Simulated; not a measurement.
## A point defect in RbCl

Method: DFT PBEsol, scalar-relativistic, plane waves, PAW. Settings: 420 eV cutoff, 2×2×2 k-mesh, shifted by half a step, Gaussian smearing of 0.01 eV, collinear spin in charge -1 alone.

Host crystal, relaxed:

```xyz
2
Lattice="0.0000 3.2701 3.2701 3.2701 0.0000 3.2701 3.2701 3.2701 0.0000" Properties=species:S:1:pos:R:3 pbc="T T T"
Rb    0.0000    0.0000    0.0000
Cl    3.2701    3.2701    3.2701
```

Supercell of 32 atoms, rows in host cell vectors: -1 -1 -1; -1 -1 3; -1 3 -1. Atoms relax at the host's cell, keeping the symmetry that the supercell leaves at the site. The cell is small, so energies carry finite-size errors of tenths of an eV. The host's Kohn–Sham gap is 4.90 eV. Atoms are taken from and returned to the elements' standard states.

The defect is an interstitial at (0.250, 0.250, 0.250) of the host cell.

| charge | E_f at the valence band top (eV) | moment (μB) | largest move (Å) | atoms near the site |
| --- | --- | --- | --- | --- |
| 0 | 3.74 | 0.00 | 0.10 | 4 Rb at 2.78 Å, 4 Cl at 2.93 Å |

**Question.** Which element is it? Judge by the nearest distance in charge 0 and covalent radii.
A. In
B. Se
C. O
D. Ga
E. Cd

**Answer.** C. The nearest neighbour is Rb at 2.78 Å, and the summed covalent radii with Rb are 3.64 Å for Cd, 3.42 Å for Ga, 3.62 Å for In, 2.86 Å for O, 3.40 Å for Se, so O fits best. Bonds can miss such sums by a tenth of an ångström or more.

Time and hardware: 7 of the runs behind this took 0.98 s to 1.8 min of wall time each (median 7.5 s), on 4 threads of Intel Xeon 6975P-C (Granite Rapids), where recorded. Among them: PBEsol single point (32 atoms), 7.5 s; PBEsol relaxation (3 runs, 33 atoms), 54 s to 1.8 min each. Each time covers all that its run computed. Some machines were shared with other jobs. The program was a development build.
